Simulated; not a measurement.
InGaP₂: bowing of the gap in an alloy

InGaP₂, R3m, a = 3.999 Å, c = 19.686 Å. The structure is a Materials Project entry; whether it is the stable form wasn't checked. The program: PBEsol, PAW, 420 eV, Γ-centred 6×6×4 mesh on 16 atoms, Gaussian smearing 0.02 eV; no spin polarisation. Al replaces In on a share x of its sites in ordered cells of 16 atoms, relaxed within their symmetry; both ends keep this structure. The gap is read at the mesh points alone.

| x | gap (eV) |
| --- | --- |
| 0.000 | 0.657 |
| 0.250 | 0.943 |
| 0.500 | ? |
| 0.750 | 1.360 |
| 1.000 | 1.450 |

**Question.** Fit E(x) = (1 − x)E(0) + xE(1) − b x(1 − x) to the other rows and predict the missing gap.

**Answer.** With w = x(1 − x) and the drop under the straight line: x = 0.250, w = 0.1875, drop -0.088 eV; x = 0.750, w = 0.1875, drop -0.108 eV. Σ w·drop / Σ w² gives b = -0.5227 eV. At x = 0.500 the line stands at 1.054 eV and the form gives 1.184 eV. The run gave 1.143 eV, so the fit is 0.041 eV too high, 5.2 % of the span of the series, against an rms of 0.010 eV on the fitted rows. Row by row, drop/w is -0.36 eV here and -0.58 to -0.47 eV in the others: the bowing changes with x and with the order of each cell, so one b can't serve all rows. These are small ordered cells, whose bowing can differ much from a random alloy's.

Semilocal functionals give gaps under the measured ones; changes of the gap mostly carry over better.

Cost: 5 runs of about 51 core-minutes in all, on Intel Xeon Platinum 8259CL (Skylake/Cascade Lake) (shared hosts).